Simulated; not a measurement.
**Hg on a Ga site in GaAs, calculated**

All numbers are calculated (PBEsol, collinear spin where a state has unpaired electrons to hold, no spin-orbit coupling; PAW set soft_2, 420 eV, k-mesh 2×2×2 shifted by half a step), not measured.

The relaxed host crystal (Kohn–Sham gap 0.43 eV over the whole zone):

```cif
data_structure
_symmetry_space_group_name_H-M 'P 1'
_symmetry_Int_Tables_number 1
_cell_length_a 4.0007
_cell_length_b 4.0007
_cell_length_c 4.0007
_cell_angle_alpha 60.000
_cell_angle_beta 60.000
_cell_angle_gamma 60.000
_cell_volume 45.28
loop_
_atom_site_label
_atom_site_type_symbol
_atom_site_fract_x
_atom_site_fract_y
_atom_site_fract_z
_atom_site_occupancy
Ga1 Ga 0.00000 0.00000 0.00000 1
As1 As 0.25000 0.25000 0.25000 1
```

Supercell of 32 atoms, rows of the matrix [[-1,-1,3],[-1,-1,-1],[3,-1,-1]] times the cell vectors; Hg on a Ga site at (0.000, 0.000, 0.000) in fractions of the cell above. Atoms are relaxed at the host's cell; charged cells sit in a uniform background.

Distances from the Hg atom (Å), by shell of the perfect crystal:

```csv
shell,perfect crystal,charge 0,charge -1
4 As,2.45,2.58,2.56
```

```json
{"charge": "0", "moment of the cell (μB)": "0.48", "moment on Hg (μB)": "0.02", "gap of the cell on the mesh (eV)": "0.00", "carriers": "in a band of the host or near its edge"}
{"charge": "-1", "moment of the cell (μB)": "0.00", "moment on Hg (μB)": "0.00", "gap of the cell on the mesh (eV)": "1.61", "carriers": "none in the bands"}
```

On this mesh the host's own supercell has a gap of 2.03 eV.

At charge 0 a carrier lies in a band of the host or at its edge (levels aligned by the semicore states), so it isn't shown to be bound to the defect (semilocal functionals spread carriers too far and can miss a bound one), and no level is taken from that state.

No formation energy is given for the neutral state, since the neutral cell holds a carrier in a band.

No transition between neighbouring charges can be given. Lowest charge for a Fermi level at mid gap: -1, at the conduction band bottom: -1 (among the charges 0, -1). With the Fermi level at the valence band top the state -1 costs 1.60 eV, and 1.39 eV with the Fermi level at mid gap, which lies 0.21 eV above the valence band top; atoms are taken from and to the elements' standard states.

Caveats: semilocal functionals make gaps too small, which shifts levels too; small supercell, so energies and levels can be off by tenths of an eV; the atoms kept the symmetry of the start, so a distorted state could lie lower; the program doubts the potential alignment, as is usual in cells this small.

Run times: 6 of the runs behind this took 2.2 s to 2.5 min of wall time each (median 16 s), on 8 threads of Arm Neoverse N1. For example: PBEsol cell relaxation (2 atoms), 4.2 s; PBEsol phonon run, 13 s; PBEsol single point (32 atoms), 20 s; PBEsol relaxation (2 runs, 32 atoms), 63 s to 2.5 min each. Launch command: `dft run input.yaml --threads 8 --pin off --max-ram 16384MiB --backend cpu --events-out ev --progress --plain --runs-dir out`. This isn't a like-for-like benchmark. The machines were shared, and the program was a development build.
